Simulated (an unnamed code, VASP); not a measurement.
**One calculation of TePb, two programs**

```
Te Pb
1.0
     2.07245   -2.67536    0.00000
     2.07245    2.67536    0.00000
     0.00000    0.00000    5.35479
Te Pb
1 1
Direct
  0.50000 0.50000 0.50000
  0.00000 0.00000 0.00000
```

Alike in both runs: task single point; functional PBE; k mesh 6 × 6 × 4; occupations gaussian, width 0.1 eV; no spin polarisation.

```csv
,VASP,unnamed code
version,VASP 6.6.1,unnamed code
potentials or method,"VASP PAW PBE potentials, release 64 (Te, Pb_d)","scalar-relativistic, plane waves, PAW"
plane-wave cutoff (eV),520,420
valence electrons in the cell,20,30
```

```csv
,VASP,unnamed code,unnamed code less VASP
gap on the k mesh at the Fermi level (eV),none,none,-
pressure (GPa),2.3,2.4,+0.06
largest component of the traceless stress (GPa),2.45,2.45,-0.002
```

A gap of «none» marks a metal or a gap that the smearing closes. The two sets of potentials don't hold the same shells in valence.

The runs have no spin-orbit coupling, so splittings on Pb, Te are missing.
